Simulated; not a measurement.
InTe, DFT, PBE, PAW with the program's default frozen-core files, scalar-relativistic, run on 1 thread of Arm Neoverse V1 on a shared host.

The cell comes from COD entry 1537671, which wasn't checked; take it as a given geometry. The listed cell was then made from it by scaling, straining or moving an atom.

Command: `dft run input.yaml --threads 1 --pin off --max-ram 2048MiB --backend cpu --events-out ev --progress --plain --runs-dir out`

```yaml
crystal:
  lattice:
    - [3.6398360638, 0.0, 0.0]
    - [0.0, 3.6398360638, 0.0]
    - [0.0, 0.0, 3.6398360638]
  atoms:
    - { symbol: In, position: [0.0, 0.0, 0.0] }
    - { symbol: Te, position: [0.5, 0.5, 0.5] }
kpoints:
  mp_grid: { grid: [10, 10, 10] }
scf:
  occupations: { method: fermi_dirac, width: 0.05 }
hamiltonian:
  xc: pbe
  pseudopotentials: { kind: paw }
output:
  forces: true
  stress: true
  eigenvalues: true
  efg: { contact_densities: true }
```

(1) How large is the problem that the program sets up?

(2) About how long does it take, and how much memory does it use?

(3) And the same cell and mesh by all-electron LAPW, asked for forces, stress, eigenvalues, on the same hardware?

Results:

(1) 56 irreducible k-points, 925 plane waves at Γ, 19 bands.

(2) 5.5 s of wall time for 7 SCF iterations, with a peak of 0.39 GiB. Times on shared machines scatter by tens of per cent.

(3) 15 s, peak memory 0.36 GiB.
